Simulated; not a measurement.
## TaAl3: opening a crack plane

TaAl3, I4/mmm, a = 3.859 Å, c = 8.565 Å. The structure is a COD entry; whether it is the stable form wasn't checked. The program: PBE, PAW, 420 eV, Γ-centred 12×12×3 mesh on 16 atoms, Gaussian smearing 0.15 eV; no spin polarisation. One cut on (001) per cell of 16 atoms is opened rigidly by x, between planes of Al and Al+Ta that stand 2.14 Å apart; y is the energy per area (14.893 Å², 1 eV/Å² = 16.02 J/m²).

```tsv
x (Å)	y (J/m²)
0.00	0.000
0.50	?
1.00	2.191
2.00	3.739
3.00	4.111
6.00	4.177
```

Fit the universal binding curve y = W[1 − (1 + x/l) e^(−x/l)] to the other rows, give the peak stress, and predict the missing value.

Least squares gives W = 4.22 J/m² and l = 0.563 Å. The stress dy/dx peaks at x = l with W/(e l) = 27.6 GPa, for rigid faces. At x = 0.50: x/l = 0.888, y = 0.942 J/m². The run gave 0.856 J/m², so the fit is 0.086 J/m² too high, within twice the rms miss on the fitted rows (0.048 J/m²).

Spin–orbit coupling is left out, which can shift energies with elements as heavy as these.

Cost: 6 runs of about 10 core-minutes in all, on Arm Neoverse V1 (shared hosts).